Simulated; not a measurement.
Theory: DFT PBE, scalar-relativistic, plane waves, PAW, and for the lanthanide a 4f-in-core norm-conserving potential. Settings: cutoff 770 eV, Γ-centred meshes spaced at most about 0.3 Å⁻¹, and about 0.25 Å⁻¹ or finer for metals (2π included), Gaussian smearing. No spin polarisation.

All energies are static (0 K, no zero-point motion).

Problem. Which of these relaxed structures of ErSi is the lowest in energy?
A.

```cif
data_structure
_symmetry_space_group_name_H-M 'Immm'
_symmetry_Int_Tables_number 71
_cell_length_a 3.4475
_cell_length_b 4.6576
_cell_length_c 5.7322
_cell_angle_alpha 90.000
_cell_angle_beta 90.000
_cell_angle_gamma 90.000
_cell_volume 92.04
loop_
_atom_site_label
_atom_site_type_symbol
_atom_site_symmetry_multiplicity
_atom_site_Wyckoff_symbol
_atom_site_fract_x
_atom_site_fract_y
_atom_site_fract_z
_atom_site_occupancy
Er1 Er 2 b 0.50000 0.00000 0.00000 1
Si1 Si 2 d 0.50000 0.00000 0.50000 1
```

B.

```cif
data_structure
_symmetry_space_group_name_H-M 'P6_3/mmc'
_symmetry_Int_Tables_number 194
_cell_length_a 4.4474
_cell_length_b 4.4474
_cell_length_c 5.4374
_cell_angle_alpha 90.000
_cell_angle_beta 90.000
_cell_angle_gamma 120.000
_cell_volume 93.14
loop_
_atom_site_label
_atom_site_type_symbol
_atom_site_symmetry_multiplicity
_atom_site_Wyckoff_symbol
_atom_site_fract_x
_atom_site_fract_y
_atom_site_fract_z
_atom_site_occupancy
Er1 Er 2 c 0.33333 0.66667 0.25000 1
Si1 Si 2 a 0.00000 0.00000 0.50000 1
```

C.

```cif
data_structure
_symmetry_space_group_name_H-M 'R-3m:H'
_symmetry_Int_Tables_number 166
_cell_length_a 4.5331
_cell_length_b 4.5331
_cell_length_c 7.4903
_cell_angle_alpha 90.000
_cell_angle_beta 90.000
_cell_angle_gamma 120.000
_cell_volume 133.29
loop_
_atom_site_label
_atom_site_type_symbol
_atom_site_symmetry_multiplicity
_atom_site_Wyckoff_symbol
_atom_site_fract_x
_atom_site_fract_y
_atom_site_fract_z
_atom_site_occupancy
Er1 Er 3 b 0.33333 0.66667 0.16667 1
Si1 Si 3 a 0.00000 0.00000 0.00000 1
```

Solution. B. The next of these, C, lies 136 meV/atom higher. Forms: B anti-nickel arsenide type, P6_3/mmc; C R-3m; A Immm. Counting Si atoms around Er (those within 1.25 times the shortest such distance or 1.15 times the sum of covalent radii, 1.27 where that leaves under three): B has Er 6; C has Er 6; A has Er 6. All come from invented guesses. The lowest form computed isn't among them: it has the CrB type, space group Cmcm (No. 63), 20.9 Å³/atom, is reached from a cell as deposited in COD and lies 179 meV/atom below the best shown.

The k mesh leaves some 4 meV/atom of noise in the energy of each metallic cell. Cells relaxed within their symmetry can be saddle points. Some types were kept out of the candidates beforehand, so the set may lack a known form.

The lanthanide is trivalent by construction, without f bands, f moments or other valences.
